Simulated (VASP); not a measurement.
# CuO (Tenorite) (C2/c) in VASP: further runs, part 2 of 2

VASP 6.6.1. Earlier steps stand in the parts before.

### 3 Single point, PBEsol

This run uses another cell than the first one, of 10.54 Å³/atom, 0.972 times its volume.

INCAR reads:

```
  PREC = Accurate
  ENCUT = 520
  EDIFF = 1E-7
  ISMEAR = 0
  SIGMA = 0.1
  LREAL = F
  LASPH = T
  NELM = 100
  ALGO = Fast
  ISIF = 2
  LWAVE = F
  LCHARG = F
  GGA = PS
  NBANDS = 25
```

KPOINTS reads:

```
regular mesh
0
Gamma
  10 10 6
```

POSCAR reads:

```
CuO
1.0
    2.3726673498     -1.7338196878      0.0000000000
    2.3726673498      1.7338196878      0.0000000000
   -0.8612158880      0.0000000000      5.1244285538
Cu O
2 2
Direct
    0.0000000000      0.5000000000      0.0000000000
    0.5000000000      0.0000000000      0.5000000000
    0.5816000000      0.4184000000      0.2500000000
    0.4184000000      0.5816000000      0.7500000000
```

Potentials or basis: VASP PAW PBE potentials, release 64 (Cu, O).

Launch:

```sh
cat potpaw_PBE.64/Cu/POTCAR potpaw_PBE.64/O/POTCAR > POTCAR
mpirun -np 1 vasp_std > vasp.out
```

OUTCAR:

```text
PREC = Accurate
   ENCUT = 520
   EDIFF = 1E-7
   ISMEAR = 0
   LREAL = F
   LASPH = T
   NELM = 100
   ISIF = 2
   GGA = PS

 ion  position               nearest neighbor table
   1  0.000  0.500  0.000-   3 1.98   4 1.98   4 1.99   3 1.99
   2  0.500  0.000  0.500-   4 1.98   3 1.98   4 1.99   3 1.99
   3  0.582  0.418  0.250-   2 1.98   1 1.98   2 1.99   1 1.99
   4  0.418  0.582  0.750-   1 1.98   2 1.98   2 1.99   1 1.99

  LATTYP: Found a base centered monoclinic cell.
[... 870 lines left out ...]
     24      17.9936      0.00000
     25      19.0951      0.00000

 [... further k-points ...]
[... 5 lines left out ...]
  --------------------------------------------------------------------------------------
  -------------------------------------------------------------------------------------
  Total       -2.3711579     -1.2555549     -2.9055151      0.0000000      0.0000000      0.0770323
  in kB      -90.1062349    -47.7122684   -110.4123108      0.0000000      0.0000000      2.9272991
  external PRESSURE =     -82.7436047 kB  Pullay stress =       0.0000000 kB

 VOLUME and BASIS-vectors are now :
 -----------------------------------------------------------------------------
  energy-cutoff  :      520.00
  volume of cell :       42.16
      direct lattice vectors                 reciprocal lattice vectors
     2.372667350 -1.733819688  0.000000000     0.210733291 -0.288380622  0.035416019
     2.372667350  1.733819688  0.000000000     0.210733291  0.288380622  0.035416019
    -0.861215888  0.000000000  5.124428554     0.000000000  0.000000000  0.195143710

 POSITION                                       TOTAL-FORCE (eV/Angst)
 -----------------------------------------------------------------------------------
      1.18633      0.86691      0.00000         0.000000      0.000000      0.000000
      0.75573     -0.86691      2.56221         0.000000      0.000000      0.000000
      2.15736     -0.28296      1.28111         0.000000      0.437367      0.000000
      1.72676      0.28296      3.84332        -0.000000     -0.437367      0.000000
 -----------------------------------------------------------------------------------
    total drift:                                0.000000      0.000000     -0.000000

  FREE ENERGIE OF THE ION-ELECTRON SYSTEM (eV)
  ---------------------------------------------------
  free  energy   TOTEN  =       -21.2966891591 eV

  energy  without entropy=      -21.2844351361  energy(sigma->0) =      -21.29056215
```

stdout:

```text
POSCAR found type information on POSCAR CuO
 POSCAR found :  2 types and       4 ions
 scaLAPACK will be used
 -----------------------------------------------------------------------------
|                                                                             |
|                                                                             |
|     You enforced a specific xc type in the INCAR file but a different       |
|     I HOPE YOU KNOW WHAT YOU ARE DOING!                                     |
|                                                                             |
 -----------------------------------------------------------------------------

 LDA part: xc-table for (Slater+PW92), standard interpolation
 POSCAR, INCAR and KPOINTS ok, starting setup
 FFT: planning ... GRIDC
 FFT: planning ... GRID_SOFT
 FFT: planning ... GRID
 WAVECAR not read
 entering main loop
WARNING in EDDRMM: call to ZHEGV failed, returncode =   6  3     24
WARNING in EDDRMM: call to ZHEGV failed, returncode =   8  4     23
 num prob RMM:  18    -0.212966891591E+02   -0.11441E-07   -0.25470E-07  7286   0.563E-03
```

Run time: 1.7 min. Hardware: 1 thread of Intel Xeon Platinum 8559C (Emerald Rapids), shared host; peak memory 0.27 GiB.

Results:

```
Free energy            : -21.2967 eV
Pressure               : -8.3 GPa
Largest force          : 0.437 eV/Å
Band gap on the k mesh : none (metal or under the smearing width)
```

Forces in eV/Å, atoms in the order of the input:
```
Cu   0.000  0.000  0.000
Cu   0.000  0.000  0.000
O    0.000  0.437  0.000
O    0.000 -0.437  0.000
```

Stress tensor (GPa, compression positive):
```
 -9.01   0.00   0.29
  0.00  -4.77   0.00
  0.29   0.00 -11.04
```

Caveat: the PAW data sets were made with another functional, which shifts forces and pressure a little; the run has no spin polarisation; semilocal functionals often make such compounds metallic where correlation or magnetic order opens a gap, which also shifts bond lengths. With open d or f shells a metallic result of PBEsol can be an artefact of self-interaction; +U or a hybrid may open a gap.
